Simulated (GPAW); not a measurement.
Input of a GPAW 26.7.0 run:

Contents of run.py:

```python
from ase import Atoms
from ase.dft.bandgap import bandgap
from ase.io import write
from ase.units import Bohr, GPa
from gpaw import GPAW, PW
from gpaw.elf import elf_from_dft_calculation

atoms = Atoms(['Hf', 'S', 'S'],
              cell=[[3.63966418, 0.0, 0.0],
                    [-1.81983209, 3.1520416411, 0.0],
                    [0.0, 0.0, 6.05556247]],
              scaled_positions=[[0.0, 0.0, 0.0],
                                [0.3333333333, 0.6666666667, 0.23604795],
                                [0.6666666667, 0.3333333333, 0.76395205]],
              pbc=True)

calc = GPAW(mode=PW(600),
            xc='PBE',
            kpts={'size': (8, 8, 5), 'gamma': True},
            occupations={'name': 'fermi-dirac', 'width': 0.05},
            nbands=24,
            convergence={'density': 1e-05, 'energy': 1e-05},
            maxiter=150,
            txt='gpaw.txt')
atoms.calc = calc
energy = atoms.get_potential_energy()
forces = atoms.get_forces()
stress = atoms.get_stress()
calc.write('gs.gpw')
write('result.traj', atoms)
print(f'Energy: {energy:.6f} eV')
print('Forces (eV/A):')
print(forces.round(4))
print('Stress (GPa):', (stress / GPa).round(3))
print('Fermi level:', round(calc.get_fermi_level(), 4), 'eV')
print(f'Gap: {bandgap(calc)[0]:.4f} eV, direct: {bandgap(calc, direct=True)[0]:.4f} eV')

# fields on the real-space grid
write('density.cube', atoms, data=calc.get_pseudo_density() * Bohr**3)
write('potential.cube', atoms, data=calc.get_electrostatic_potential())
write('elf.cube', atoms, data=elf_from_dft_calculation(calc).data)
```

Potentials or basis: GPAW PAW data sets (gpaw-data 1.2.1), pw.

The run is started by

```sh
$ OMP_NUM_THREADS=1 python run.py
```

Question: What does it give for the pressure?

Answer: 2.0 GPa.

Question: Estimate the band gap on the k mesh.

Answer: 1.21 eV, indirect (least direct gap 1.92 eV).

Question: What does it give for the largest force?

Answer: 0.244 eV/Å.

Stress tensor (GPa, compression positive):
```
1.73 0.00 0.00
0.00 1.73 0.00
0.00 0.00 2.56
```

Caveat: spin-orbit coupling is left out, which moves the levels of the heavy elements; an odd mesh through Γ misses points on the zone boundary, where band edges often lie; this functional lacks dispersion, which binds the layers, so the pressure and a relaxed spacing across them are unreliable.

The gap isn't set beside the measured one, since this odd mesh misses points on the zone boundary.

Timing: the PBE single point behind this (3 atoms in its input) took 45 s on one thread of Arm Neoverse V1. The host was shared with other jobs.
